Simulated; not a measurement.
**BiF$_{3}$, a database entry at a rescaled volume**

```xyz
4
Lattice="0.0000 2.9191 2.9191 2.9191 0.0000 2.9191 2.9191 2.9191 0.0000" Properties=species:S:1:pos:R:3 pbc="T T T"
Bi    0.0000    0.0000    0.0000
F     2.9191    2.9191    2.9191
F     1.4595    1.4595    1.4595
F     4.3786    4.3786    4.3786
```

Single point with PBE, no spin polarisation. Cutoff 420 eV, PAW datasets, 8×8×8 Γ-centred k mesh, fermi-dirac filling (width 0.0405 eV).

Task: What does the stress say?

Result: The pressure is -3.2 GPa (compression positive), so with the atoms held at these fractions the cell would first shrink.

Task: Is it stable against the elements?

Result: -2.15 eV an atom against the elements' usual phases (free molecules for gases, crystals otherwise, with no correction for O₂ or N₂), so it is bound against them; other compounds may still compete. Relaxing would lower it.

Task: Which orbitals make up the band edges?

Result: Within 0.7 eV of the edges, the states project mainly on F p (96 %) below the gap and on Bi p (73 %) and F p (15 %) above it.

Task: What is the band gap?

Result: The gap is 3.82 eV, indirect (the least direct gap found is 4.05 eV).

Task: What do density and ELF say about some of the short contacts?

Result: Bi–F at 2.53 Å: least valence density 0.25 e/Å³ and ELF 0.13 there, a closed-shell (ionic or weak) contact. F–F at 2.53 Å: least valence density 0.12 e/Å³ and ELF 0.03 there, a closed-shell (ionic or weak) contact. These are pseudo-fields; inside the PAW spheres they differ from the all-electron ones.

Task: Which element gives electrons and which takes them?

Result: Bader charges in e: Bi +2.22, F -0.74. In the mean Bi gives up most and F takes most.

Origin: a database entry at a rescaled volume. Caveats: no spin-orbit coupling, which can shift this gap by tenths of an eV.

Timing: the run behind this (4 atoms in its input) took 21 s of wall time on one thread (processor not recorded). The program was a development build.
